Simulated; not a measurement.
# AlAs (F-43m): settings compared, part 2 of 2

Earlier steps stand in the parts before.

### 3 Relaxation of cell and atoms, PBE

input.yaml

```yaml
crystal:
  lattice:
    - [0.0, 2.8304, 2.8304]
    - [2.8304, 0.0, 2.8304]
    - [2.8304, 2.8304, 0.0]
  atoms:
    - { symbol: As, position: [0.75, 0.75, 0.75] }
    - { symbol: Al, position: [0.0, 0.0, 0.0] }
kpoints:
  mp_grid: { grid: [8, 8, 8] }
scf:
  occupations: { method: fermi_dirac, width: 0.05 }
hamiltonian:
  xc: pbe
  pseudopotentials: { kind: all_electron, lapw: { basis_error: 0.001 } }
output:
  forces: true
  stress: true
relax:
  f_tol: 0.005
  max_steps: 60
  cell: {}
```

Potentials or basis: all-electron LAPW, scalar-relativistic.

The run is started by

```console
dft run input.yaml --threads 1 --pin off --max-ram 3072MiB --backend cpu --events-out ev --progress --plain --runs-dir out
```

Log:

```text
Warning: RAYON_NUM_THREADS=1 ignored (pool sized by the plan → 1); use --threads N
The last accepted step is kept in <dir> (removed where the run ends without a failure and the disk answers)
LAPW: plane waves up to 8.564 Å⁻¹, error target 1.0e-3 eV per atom; small_component_spin mean_spin; Al in spheres of 1.106 Å, 11 of its electrons in bands, Dirac shells []; As in spheres of 1.272 Å, 23 of its electrons in bands, Dirac shells [] (how accurate: hamiltonian.pseudopotentials.lapw.basis_error, Limitations)
Engine: dft, x86_64-unknown-linux-gnu
Pseudopotentials: kind: all_electron
Pseudopotential: As, LAPW, valence charge 23, lapw/all_electron/scalar/gaussian/As, Koelling and Harmon's equation, gaussian nucleus
Pseudopotential: Al, LAPW, valence charge 11, lapw/all_electron/scalar/gaussian/Al, Koelling and Harmon's equation, gaussian nucleus
Functional definition: PBE
  parameter kappa = 0.804
  parameter beta = 0.06672455060314922
  exchange = pbe_x(kappa = kappa, mu = beta*pi^2/3)
  correlation = pbe_c(beta = beta)
Crystal: 2 atoms, lattice volume = 45.350 Å³
Basis set: ecut = 279.3999817360451 eV, 531 PW (Γ), exchange–correlation at level 2
Bands: 21, of which v1, the nominal top of the filled ones, is band 17 counted from 1 (16 counted from 0)
Symmetry: 24 space group operations
Space group: F-43m (ITA 216), of the structure as read, at distance tolerance 3.6e-5 Å
k-points: 29 of 512 (time reversal used)
Non-local potential: As, projectors of the file, none
Non-local potential: Al, projectors of the file, none
Initial density: superposition of atomic densities (chi_scale 0.1, normalization cell, long waves kept (reshape's long-wave potential 0.00 eV rms))
Initial wavefunctions: plane waves of lowest kinetic energy (no species holds an atomic orbital)
Functional: x = pbe(κ = 0.804, μ = 0.2195149727645171), c = pbe(β = 0.06672455060314922)
iter 1 solved again at ethr=2.62e-3 eV; its pass at ethr=1.00e-1 eV (dr2=8.90e-1 eV) is discarded
SCF iter   1: F=—  HF=-68132.625075 eV  |F-HF|=—  |Δ(HF+E_count)|=         —  Δρ=3.63e-2  dr2=8.91e-1  ethr=2.62e-3  ⟨swp⟩=2.0  Hψ=3967  notcnv=0
preconditioner: auto → none  [insulator: Δε(μ)=1.929 eV  Ē_g=10.165 eV  σ=0.050 eV  W_gap=1.00  n_scr=14 (ndim 8)  ℏωp=15.6 eV  f_vac=0.009  D(μ)=0.00/eV (n_scr^D=0)  ε∞_Penn≈3.4]
iter 2 solved again at ethr=2.20e-4 eV; its pass at ethr=2.62e-3 eV (dr2=7.49e-2 eV) is discarded
SCF iter   2: F=—  HF=-68132.420940 eV  |F-HF|=—  |Δ(HF+E_count)|=   2.04e-1  Δρ=1.34e-2  dr2=7.49e-2  ethr=2.20e-4  ⟨swp⟩=2.0  Hψ=3053  notcnv=0
SCF iter   3: F=—  HF=-68132.414581 eV  |F-HF|=—  |Δ(HF+E_count)|=   6.36e-3  Δρ=4.49e-3  dr2=9.96e-3  ethr=2.20e-4  ⟨swp⟩=2.0  Hψ=1772  notcnv=0
[... 29 lines left out ...]
SCF 3 converged in 3 iterations: F = -68132.426423 eV  dr2 = 4.07e-8
relax step   3: F+E_penalty+E_count = -68132.42642347 eV  Δ(F+E_penalty+E_count) = -2.579e-4 eV  max|allowed force component| = 9.830e-18 eV/Å  Δτ_max = 0.0000 Å  P = +0.019 GPa  Ω = 46.974 Å³  (3 SCF iters, accepted)
iter 1 solved again at ethr=1.20e-10 eV; its pass at ethr=1.00e-1 eV (dr2=4.07e-8 eV) is discarded
SCF iter   1: F=—  HF=-68132.426423 eV  |F-HF|=—  |Δ(HF+E_count)|=         —  Δρ=8.53e-6  dr2=4.07e-8  ethr=1.20e-10  ⟨swp⟩=4.1  Hψ=2881  notcnv=0
SCF iter   2: F=-68132.426423 eV  HF=-68132.426423 eV  |F-HF|=1.05e-8  |Δ(HF+E_count)|=   5.81e-9  Δρ=4.43e-6  dr2=1.16e-8  ethr=1.20e-10  ⟨swp⟩=3.0  Hψ=1758  notcnv=0
SCF 4 converged in 2 iterations: F = -68132.426423 eV  dr2 = 1.16e-8
relax step   4: F+E_penalty+E_count = -68132.42642259 eV  Δ(F+E_penalty+E_count) = +8.776e-7 eV  max|allowed force component| = 6.650e-18 eV/Å  Δτ_max = 0.0000 Å  P = +0.020 GPa  Ω = 46.974 Å³  stress off target by 1.97e-2 GPa  SCF on the basis re-selected at this cell (its energy is not comparable with the rows above)  (2 SCF iters)
basis re-selected at this cell: Δ(F+E_penalty+E_count) = +8.776e-7 eV, ΔP = +0.000 GPa vs the last step (what re-selecting the basis moved, after the strain that the cell walked since its last selection, with what the two solves' SCF thresholds leave and, on support functions, any second-order correction that the steps lacked; it is no measure of the basis error at this ecutwfc). This SCF's stress stands 1.97e-2 GPa from its target on what of the cell is left free (relax.cell.stress_tol is 5.00e-2 GPa) and its largest allowed force component is 6.65e-18 eV/Å (relax.f_tol is 5.00e-3 eV/Å): within both
SCF converged after 2 iterations
Free energy (F): -68132.426423 eV
Harris-Foulkes:  -68132.426423 eV  (|F-HF|=1.05e-8)
Internal energy: -68132.426423 eV  (E = F + TS)
E sigma→0 (E₀):  -68132.426423 eV
Fermi energy:    7.705607 eV
--- Per-component energies (eV) ---
  E_band       = -1868.390061
  E_kinetic    = 69518.539658
  E_xc         = -2789.200217
  E_electrostatic = -134861.765863  (all electrons and nuclei)
  E_smearing   = -0.000000  (= −TS)
  E_closure    = 0.000000  (closes the sum)
  E_atoms      = -68123.041837  (free atoms, spherical and without spin; not in F)
  Σ components = -68132.426423   (vs F -68132.426423, Δ=0.00e0)
  Basis errors (estimates in eV, not in F): energy 4.1e-4 per atom: plane waves 3.7e-4 (2.3e-4 summed), levels above the bands 4.2e-33, relativity 1.4e-8, radial functions 3.4e-5, core shells 3.4e-11; eigenvalues (radial functions only) 4.2e-7; not estimated: angular momenta, meshes, grids; target (lapw.basis_error) 1.0e-3; muffin-tin radii Al 1.119 Å, As 1.287 Å
--- Forces (eV/Å), atoms counted from 1 ---
  atom   1  As    -0.00000000     0.00000000    -0.00000000
  atom   2  Al     0.00000000    -0.00000000    -0.00000000
  max |Σ_I F_I| component: 6.94e-18 eV/Å
--- Stress (GPa, compression-positive) ---
        0.019718       0.000000      -0.000000
        0.000000       0.019718       0.000000
       -0.000000       0.000000       0.019718
  P = ⅓ Tr σ = 0.0197 GPa (0.197 kbar)
--- Relaxed structure (3 steps of the walk, 3 accepted, 1 SCFs on fresh bases) ---
  F+E_penalty+E_count = -68132.42642259 eV   max|allowed force component| = 6.650e-18 eV/Å   (the final SCF, on the basis selected at the relaxed cell)
  cell:  # Å, volume = 46.9737 Å³
    - [-4.0762976263164716e-34, 2.863792527974212, 2.863792527974212]
    - [2.863792527974212, 4.4839273889481195e-33, 2.863792527974212]
    - [2.863792527974212, 2.863792527974212, 3.464852982369001e-33]
  atoms:
    - { symbol: As, position: [0.75, 0.75, 0.75] }
    - { symbol: Al, position: [3.2888147957432306e-34, -3.0619999822436974e-34, -3.0619999822436974e-34] }
```

Run time: 25 s. Hardware: 1 thread of Intel Xeon Platinum 8259CL at 2.50GHz (Skylake/Cascade Lake), shared host; peak memory 0.34 GiB.

Results:

```
Free energy                            : -68132.4264 eV
Relaxed volume                         : 23.49 Å³/atom
Relaxed cell                           : a = 4.050 Å, b = 4.050 Å, c = 4.050 Å, α = 60.00°, β = 60.00°, γ = 60.00°
Space group after relaxing (to 0.05 Å) : F-43m (No. 216)
Energy gained by relaxing              : 6.4 meV/atom
Ionic steps                            : 4
Pressure after relaxing                : 0.0 GPa
Band gap on the k mesh                 : 1.50 eV
```

The path:
```
step  energy change (eV)  largest force (eV/Å)  volume (Å³)
   1              0.0000                0.0000        45.35
   2             -0.0125                0.0000        46.75
   3             -0.0127                0.0000        46.97
   4             -0.0127                0.0000        46.97
```

Final structure:
```yaml
crystal:
  lattice:
    - [0.00000, 2.86379, 2.86379]
    - [2.86379, 0.00000, 2.86379]
    - [2.86379, 2.86379, 0.00000]
  atoms:
    - { symbol: As, position: [0.75000, 0.75000, 0.75000] }
    - { symbol: Al, position: [0.00000, 0.00000, 0.00000] }
```

### 4 Relaxation of cell and atoms, BLYP

Changes to input.yaml since step 3:

```diff
@@ -13,3 +13,3 @@
 hamiltonian:
-  xc: pbe
+  xc: blyp
   pseudopotentials: { kind: all_electron, lapw: { basis_error: 0.001 } }
@@ -19,3 +19,3 @@
 relax:
-  f_tol: 0.005
+  f_tol: 0.02
   max_steps: 60
```

Potentials or basis: all-electron LAPW, scalar-relativistic.

The run is started by

```console
dft run input.yaml --threads 1 --pin off --max-ram 3072MiB --backend cpu --events-out ev --progress --plain --runs-dir out
```

Log:

```text
Warning: RAYON_NUM_THREADS=1 ignored (pool sized by the plan → 1); use --threads N
The last accepted step is kept in <dir> (removed where the run ends without a failure and the disk answers)
LAPW: plane waves up to 8.572 Å⁻¹, error target 1.0e-3 eV per atom; small_component_spin mean_spin; Al in spheres of 1.106 Å, 11 of its electrons in bands, Dirac shells []; As in spheres of 1.272 Å, 23 of its electrons in bands, Dirac shells [] (how accurate: hamiltonian.pseudopotentials.lapw.basis_error, Limitations)
Engine: dft, x86_64-unknown-linux-gnu
Pseudopotentials: kind: all_electron
Pseudopotential: As, LAPW, valence charge 23, lapw/all_electron/scalar/gaussian/As, Koelling and Harmon's equation, gaussian nucleus
Pseudopotential: Al, LAPW, valence charge 11, lapw/all_electron/scalar/gaussian/Al, Koelling and Harmon's equation, gaussian nucleus
Functional definition: BLYP
  parameter beta = 0.0042
  parameter a = 0.04918
  parameter b = 0.132
  parameter c = 0.2533
  parameter d = 0.349
  exchange = b88_x(beta = beta)
  correlation = lyp_c(a = a, b = b, c = c, d = d)
Crystal: 2 atoms, lattice volume = 45.350 Å³
[... 73 lines left out ...]
  E_kinetic    = 69538.324612
  E_xc         = -2803.351610
  E_electrostatic = -134881.478763  (all electrons and nuclei)
  E_smearing   = -0.000000  (= −TS)
  E_closure    = 0.000000  (closes the sum)
  E_atoms      = -68138.424249  (free atoms, spherical and without spin; not in F)
  Σ components = -68146.505760   (vs F -68146.505760, Δ=0.00e0)
  Basis errors (estimates in eV, not in F): energy 4.2e-4 per atom: plane waves 3.8e-4 (2.3e-4 summed), levels above the bands 3.9e-33, relativity 1.4e-7, radial functions 3.7e-5, core shells 4.1e-11; eigenvalues (radial functions only) 4.1e-7; not estimated: angular momenta, meshes, grids; target (lapw.basis_error) 1.0e-3; muffin-tin radii Al 1.133 Å, As 1.302 Å
--- Forces (eV/Å), atoms counted from 1 ---
  atom   1  As    -0.00000000    -0.00000000    -0.00000000
  atom   2  Al     0.00000000     0.00000000     0.00000000
  max |Σ_I F_I| component: 1.10e-17 eV/Å
--- Stress (GPa, compression-positive) ---
        0.001736       0.000000       0.000000
        0.000000       0.001736       0.000000
        0.000000       0.000000       0.001736
  P = ⅓ Tr σ = 0.0017 GPa (0.017 kbar)
--- Relaxed structure (4 steps of the walk, 4 accepted, 1 SCFs on fresh bases) ---
  F+E_penalty+E_count = -68146.50576011 eV   max|allowed force component| = 1.417e-17 eV/Å   (the final SCF, on the basis selected at the relaxed cell)
  cell:  # Å, volume = 48.6857 Å³
    - [1.834333931842413e-33, 2.8981705423062594, 2.8981705423062594]
    - [2.8981705423062594, 7.33733572736965e-33, 2.8981705423062594]
    - [2.8981705423062594, 2.8981705423062594, 1.4267041692107646e-33]
  atoms:
    - { symbol: As, position: [0.7499999999999999, 0.7499999999999999, 0.7499999999999999] }
    - { symbol: Al, position: [4.224425901428805e-34, -5.415203672301353e-34, -4.7914629351776376e-34] }
```

It took 35 s on 1 thread of Intel Xeon Platinum 8259CL at 2.50GHz (Skylake/Cascade Lake), shared host; peak memory 0.34 GiB.

Results:

```
Free energy                            : -68146.5058 eV
Relaxed volume                         : 24.34 Å³/atom
Relaxed cell                           : a = 4.099 Å, b = 4.099 Å, c = 4.099 Å, α = 60.00°, β = 60.00°, γ = 60.00°
Space group after relaxing (to 0.05 Å) : F-43m (No. 216)
Energy gained by relaxing              : 24.2 meV/atom
Ionic steps                            : 5
Pressure after relaxing                : 0.0 GPa
Band gap on the k mesh                 : 1.50 eV
```

Step by step:
| step | energy change (eV) | largest force (eV/Å) | volume (Å³) |
| --- | --- | --- | --- |
| 1 | 0.0000 | 0.0000 | 45.35 |
| 2 | -0.0468 | 0.0000 | 48.07 |
| 3 | -0.0483 | 0.0000 | 48.62 |
| 4 | -0.0483 | 0.0000 | 48.69 |
| 5 | -0.0483 | 0.0000 | 48.69 |

Final structure:
```
As Al
1.0
     0.00000    2.89817    2.89817
     2.89817    0.00000    2.89817
     2.89817    2.89817    0.00000
As Al
1 1
Direct
  0.75000 0.75000 0.75000
  0.00000 0.00000 0.00000
```

A k mesh can miss the band edges. BLYP gives volumes clearly too large for solids.

### 5 Summary

```csv
level,gap on the mesh (eV),pressure (GPa),relaxed volume (Å³/atom)
BLYP+D3(BJ),1.68,0.0,22.42
PBE,1.50,0.0,23.49
BLYP,1.50,0.0,24.34
```

Alike in all rows: task relaxation of cell and atoms; potentials or basis all-electron LAPW, scalar-relativistic; no spin polarisation; cell relaxed; k mesh 8 × 8 × 8; smearing fermi-dirac 0.05 eV; basis error allowed 0.001 eV/atom.

Compare energies only between runs with the same functional and basis.
